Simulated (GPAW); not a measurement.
# MgO: relaxation of cell and atoms with BLYP+D3(BJ)

MgO:

```xyz
2
Lattice="0.0000 2.0970 2.0970 2.0970 0.0000 2.0970 2.0970 2.0970 0.0000" Properties=species:S:1:pos:R:3 pbc="T T T"
Mg    0.0000    0.0000    0.0000
O     2.0970    2.0970    2.0970
```

The cell is a database's computed one.

```json
{
  "Program": "GPAW 26.7.0",
  "Task": "relaxation of cell and atoms",
  "Functional": "BLYP",
  "Dispersion": "D3(BJ)",
  "Potentials or basis": "PAW data sets generated in the run's folder for this functional",
  "Cutoff": "800 eV",
  "Basis": "pw",
  "k mesh": "11 × 11 × 11",
  "Occupations": "fermi-dirac, width 0.05 eV",
  "Spin": "no spin polarisation",
  "Eigensolver": "davidson",
  "Maxiter": "150",
  "Optimizer": "FIRE",
  "Fmax": "0.01 eV/Å",
  "Max steps": "100",
  "Convergence": "density=1e-05 forces=0.0001"
}
```

| Property | Result |
| --- | --- |
| Relaxed volume | 9.05 Å³/atom |
| Relaxed cell | a = 2.947 Å, b = 2.947 Å, c = 2.947 Å, α = 60.00°, β = 60.00°, γ = 60.00° |
| Space group after relaxing (to 0.05 Å) | Fm-3m (No. 225) |
| Energy gained by relaxing | 1.3 meV/atom |
| Ionic steps | 11 |
| Pressure after relaxing | 0.1 GPa |
| Band gap on the k mesh | 5.36 eV, direct |
| Dispersion energy per atom | -0.658 eV |

The path:
```tsv
step	energy change (eV)	largest force (eV/Å)	pressure (GPa)	volume (Å³)
1	0.0000	0.0000	-2.88	18.44
2	-0.0007	0.0000	-2.49	18.40
3	-0.0018	0.0000	-1.75	18.31
4	-0.0025	0.0000	-0.75	18.20
5	-0.0025	0.0000	0.38	18.08
6	-0.0025	0.0000	0.36	18.08
7	-0.0026	0.0000	0.34	18.08
8	-0.0026	0.0000	0.30	18.09
9	-0.0026	0.0000	0.25	18.09
10	-0.0026	0.0000	0.19	18.10
11	-0.0026	0.0000	0.13	18.10
```

Final structure:
```
Mg O
1.0
     0.00000    2.08411    2.08411
     2.08411    0.00000    2.08411
     2.08411    2.08411    0.00000
Mg O
1 1
Direct
  0.00000 0.00000 0.00000
  0.50000 0.50000 0.50000
```

Levels at points of the mesh, in eV from the valence-band top:
| k point | band 6 | band 7 | band 8 | band 9 | band 10 | band 11 |
| --- | --- | --- | --- | --- | --- | --- |
| (0.00, 0.00, 0.00) | 0.00 | 0.00 | 0.00 | 5.36 | 16.21 | 16.21 |

Run time: 75 s on 1 thread of Arm Neoverse V2, on a shared host, peak memory 0.28 GiB.

Caveat: the real-space grid changes only in steps as the cell moves. As with any semilocal functional, this BLYP gap is likely too small.
